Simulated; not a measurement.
Input file:

```yaml
crystal:
  lattice:
    - [-0.001515045, 3.3988584, 3.3505059]
    - [3.38635122, 0.010992135, 3.33799872]
    - [3.397343355, 3.397343355, 0.0]
  atoms:
    - { symbol: Hg, position: [-0.0184643672, -0.0122444603, 0.0153544137] }
    - { symbol: Te, position: [0.7684643672, 0.7622444603, 0.7346455863] }
basis:
  ecutwfc: 420
kpoints:
  mp_grid: { grid: [10, 10, 10] }
hamiltonian:
  xc: pbesol
scf:
  occupations: { method: gaussian, width: 0.1 }
output:
  forces: true
  stress: true
  eigenvalues: true
  populations: true
```

Launched with
```bash
dft run input.yaml --threads 1 --pin off --max-ram 1331MiB --backend cpu --events-out ev --progress --plain --runs-dir out
```

All numbers below come from an electronic-structure code, DFT PBEsol, scalar-relativistic, plane waves, PAW.

Abridged output (final results; tables in files aren't shown):

```
SCF 1 converged in 6 iterations: F = -20569.677410 eV  dr2 = 3.15e-8
SCF converged after 6 iterations
Free energy (F): -20569.677410 eV
Harris-Foulkes:  -20569.677410 eV  (|F-HF|=8.48e-8)
Internal energy: -20569.677206 eV  (E = F + TS)
E sigma→0 (E₀):  -20569.677308 eV
Entropy (-TS):   -0.000204 eV (-0.102 meV/atom)
Fermi energy:    6.723658 eV
--- Per-component energies (eV) ---
  E_band       = -830.722807
  E_kinetic    = 782.186712
  E_local      = -5097.424756  (includes V_loc(G=0)·N_el)
  E_nonlocal   = -231.308837
  E_hartree    = 2451.630137
  E_xc         = -340.584380
  E_vxc        = -363.554324  (∫ρ·V_xc dr)
  E_paw        = -14385.446621  (= ΣΔE_a)
  E_vpaw       = -823.884868  (= ΣTr[D̂ρ^β])
  E_aug_tail   = 0.000687  (compensation charges beyond the density's cutoff)
  E_ewald      = -3749.433614
  E_core_change = 0.703466  (= ΣΔE_core)
  E_smearing   = -0.000204  (= −TS)
--- Forces (eV/Å), atoms counted from 1 ---
  atom   1  Hg    -0.01492816     0.01492816     0.37585200
  atom   2  Te     0.01492994    -0.01492994    -0.37587384
--- Stress (GPa, compression-positive) ---
       -3.093051       0.545340       0.035189
        0.545340      -3.093051      -0.035189
        0.035189      -0.035189      -3.053830
  P = ⅓ Tr σ = -3.0800 GPa (-30.800 kbar)
--- Band table (eV; the first three rows and the last of 282) ---
  k-point 0: bands = ["-107.8814", "-56.3041", "-56.2753", "-56.2572", "-29.7402", "-29.7383", "-29.7020", "-29.6770", "-29.6715", "-4.5984", "-0.2156", "-0.0961", "0.0481", "0.2923", "0.3309", "5.5156", "6.4295", "6.6763", "6.7116", "10.9623", "11.0204", "11.2280"]
  k-point 1: bands = ["-107.8814", "-56.3041", "-56.2753", "-56.2572", "-29.7402", "-29.7383", "-29.7020", "-29.6770", "-29.6715", "-4.5570", "-0.2055", "-0.0743", "0.0573", "0.2916", "0.3277", "4.8618", "6.4444", "6.5965", "7.0722", "10.9018", "11.0813", "11.3173"]
  k-point 2: bands = ["-107.8814", "-56.3041", "-56.2753", "-56.2572", "-29.7402", "-29.7384", "-29.7020", "-29.6769", "-29.6715", "-4.4450", "-0.1675", "-0.0107", "0.0790", "0.2935", "0.3203", "3.8387", "6.2056", "6.4089", "7.5050", "11.0174", "11.2862", "11.7222"]
  k-point 281: bands = ["-107.8814", "-56.3042", "-56.2753", "-56.2572", "-29.7404", "-29.7380", "-29.7018", "-29.6767", "-29.6717", "-4.0408", "0.0169", "0.1054", "0.2862", "0.3397", "0.6356", "1.9351", "4.7431", "4.8763", "8.2443", "9.4633", "14.3054", "14.6487"]
--- Löwdin populations: 2 sites ---
  site symbol q [e]
     0     Hg     19.0950
     1     Te     16.6885
  spilling = 0.006013 (of n_electrons = 36.000000)
```

Self-consistency was reached.

Spin–orbit coupling is left out, which can shift energies with elements as heavy as these.

Run time: the PBEsol single point behind this (2 atoms in its input) took 2.6 min of wall time on one thread (processor not recorded). The program was a development build.
